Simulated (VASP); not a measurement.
Crystal: Sn2Ir.

```xyz
3
Lattice="0.0000 3.1690 3.1690 3.1690 0.0000 3.1690 3.1690 3.1690 0.0000" Properties=species:S:1:pos:R:3 pbc="T T T"
Sn    1.5845    1.5845    1.5845
Sn    4.7535    4.7535    4.7535
Ir    0.0000    0.0000    0.0000
```

Base run:

```yaml
Program: VASP 6.6.1
Functional: PBEsol
Potentials_or_basis: VASP PAW PBE potentials, release 64 (Sn_d, Ir)
Cutoff: 520 eV
k_mesh: 6 × 6 × 6
Occupations: methfessel-paxton, width 0.05 eV
Spin: no spin polarisation
```

Its results: band gap on the k mesh none (metal or under the smearing width); pressure 0.1 GPa.

Problem. The run is repeated on the same cell with these changes: occupations from methfessel-paxton, width 0.05 eV to methfessel-paxton, width 0.2 eV; further incar settings from ALGO = Normal; EDIFF = 1e-07; NBANDS = 26 to ALGO = Fast; EDIFF = 1e-07; NBANDS = 26. What comes out?

Solution. Band gap on the k mesh none (metal or under the smearing width); pressure 0.5 GPa.

Caveats: the PAW data sets were made with another functional, which shifts forces and pressure a little.

Cost: of two timed runs behind this (PBEsol single point; inputs of 3 atoms), the shorter needed 66 s of wall time and the longer 84 s, on one MPI rank of AMD EPYC 7R43 (Zen 3). Launch command: `mpirun -np 1 vasp_std > vasp.out`. The hosts were shared with other jobs.
